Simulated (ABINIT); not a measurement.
Crystal: NbAl3.

```xyz
4
Lattice="-1.9170 1.9170 4.2925 1.9170 -1.9170 4.2925 1.9170 1.9170 -4.2925" Properties=species:S:1:pos:R:3 pbc="T T T"
Nb    0.0000    0.0000    0.0000
Al    1.9170    0.0000    2.1462
Al    0.0000    1.9170    2.1462
Al    0.0000    0.0000    4.2925
```

The cell comes from a database or a generator and needn't be the stable form of this composition.

| Property | Result |
| --- | --- |
| Program | ABINIT 10.8.3 (patched build) |
| Task | relaxation of cell and atoms |
| Functional | PBE |
| Dispersion | D3(BJ) |
| Potentials or basis | JTH PAW PBE v2.0 |
| Cutoff | 435 eV |
| k mesh | 6 × 6 × 6 |
| Occupations | fermi-dirac, width 0.05 eV |
| Spin | no spin polarisation |

At the start: pressure -2.9 GPa; volume 15.77 Å³/atom.

Task: How do energy, volume and symmetry change on relaxing?

Result: Over 3 steps the energy falls by 3.3 meV/atom and the volume is 15.42 Å³/atom (-2.2 %); space group I4/mmm (No. 139, to 0.05 Å).

Step by step:
```
step  energy change (eV)  largest force (eV/Å)  pressure (GPa)  volume (Å³)
   1              0.0000                0.0000           -2.90        63.10
   2             -0.0037                0.0000           -2.52        62.90
   3             -0.0133                0.0000            0.05        61.68
```

Final structure:
```yaml
crystal:
  lattice:
    - [-1.90271, 1.90271, 4.25962]
    - [1.90271, -1.90271, 4.25962]
    - [1.90271, 1.90271, -4.25962]
  atoms:
    - { symbol: Nb, position: [0.00000, 0.00000, 0.00000] }
    - { symbol: Al, position: [0.25000, 0.75000, 0.50000] }
    - { symbol: Al, position: [0.75000, 0.25000, 0.50000] }
    - { symbol: Al, position: [0.50000, 0.50000, 0.00000] }
```

Caveat: the k mesh is coarse (spacing up to 0.39 Å⁻¹), so the values aren't converged; the log and the count of SCF iterations are those of the last ABINIT call alone; pairwise dispersion overbinds metals, which lowers pressure and volume.

Run time: the PBE+D3(BJ) cell relaxation behind this (4 atoms in its input) took 89 s of wall time on one thread of Arm Neoverse V1. The host was shared with other jobs, which can slow a run.
